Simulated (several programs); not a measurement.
## Many methods on one cell: CsLuS2 (P6_3/mmc)

An 8-atom cell of CsLuS2 (P6_3/mmc) from a materials database, relaxed with r2SCAN in the unnamed code, was computed with several methods. The symmetry is P6_3/mmc (No. 194, hexagonal); conventional cell a = 3.998 Å, c = 16.040 Å, 27.75 Å³ an atom. Cs is surrounded by 6 S at 3.46 Å; Lu is surrounded by 6 S at 2.72 Å; S is surrounded by 3 Lu at 2.72 Å and 3 Cs at 3.46 Å. Spin-unpolarised throughout; all numbers are computed.

```yaml
crystal:
  lattice:
    - [3.99763, 0.00000, 0.00000]
    - [-1.99882, 3.46205, 0.00000]
    - [0.00000, 0.00000, 16.03970]
  atoms:
    - { symbol: Cs, position: [0.33333, 0.66667, 0.25000] }
    - { symbol: Cs, position: [0.66667, 0.33333, 0.75000] }
    - { symbol: Lu, position: [0.00000, 0.00000, 0.50000] }
    - { symbol: Lu, position: [0.00000, 0.00000, 0.00000] }
    - { symbol: S, position: [0.33333, 0.66667, 0.91049] }
    - { symbol: S, position: [0.66667, 0.33333, 0.08951] }
    - { symbol: S, position: [0.66667, 0.33333, 0.41049] }
    - { symbol: S, position: [0.33333, 0.66667, 0.58951] }
```

Gaps and times are for a single point on this cell; volume and bulk modulus come from each method's own relaxation or energy curve at fixed shape, which is too stiff where a cell has free coordinates or axes. Times are rough, from shared hosts (Arm Neoverse V1; Arm Neoverse V2). A double dagger marks a value from a curve with shape and coordinates held. PM7 (MOPAC): levels, charges or heat of formation failed a check of plausibility, so no values are given. PM6 (MOPAC), PM7 (MOPAC), GFN1-xTB (tblite), GFN2-xTB (tblite) treat a cluster of cells at its zone centre, which samples few k points: where these miss a band edge, the gap comes out too large for that reason alone. Gaps from k meshes are read at a limited set of points (mesh, symmetry points, PBE's band edges), so each method's own least gap may be somewhat smaller. xTB and the PM methods were fitted mostly to molecules, and can miss a solid's gap by electronvolts. Times of the plane-wave rungs are withheld (a dash), since they come from other jobs, hosts and meshes; the meshes of hybrids and Hartree-Fock don't converge their gaps to the digits shown. d marks a direct gap, i an indirect one (no mark: not told apart), a dash a value that wasn't computed or didn't pass its checks.

| method | kind | gap (eV) | own volume (Å³/atom) | bulk modulus (GPa) | atoms computed | processor time |
| --- | --- | --- | --- | --- | --- | --- |
| light PBE (260 eV, its own mesh) | light plane-wave | 2.14 i | – | – | 8 | 4.8 s |
| GFN1-xTB (tblite) | tight binding | 2.87 | – | – | cluster | – |
| GFN2-xTB (tblite) | tight binding | 1.49 | 28.28‡ | 26‡ | cluster | – |
| PM7 (MOPAC) | semi-empirical | – | – | – | cluster | – |
| PBE | semilocal | 2.13 i | 28.16 | 50‡ | 8 | – |
| PM6 (MOPAC) | semi-empirical | 7.61 | – | – | cluster | – |
| r2SCAN | semilocal | 2.51 i | 27.75 | 55‡ | 8 | – |
| PBE+SOC | semilocal | 2.07 i | – | – | 8 | – |
| PBE0 | hybrid | 3.78 i | – | – | 8 | – |
| HSE06 | hybrid | 3.09 i | – | – | 8 | – |

Against HSE06 (3.09 eV) the nearest gap at the points sampled is that of GFN1-xTB (tblite) (-0.21 eV) and the farthest that of PM6 (MOPAC) (+4.52 eV). HSE06 is only a yardstick of convenience, and nearness to it can be luck.

Volumes against r2SCAN's: PBE +1.5 %.

Runs without a result: GLLB-SC (GPAW) (single point).

Only the rows marked +SOC include spin-orbit coupling.
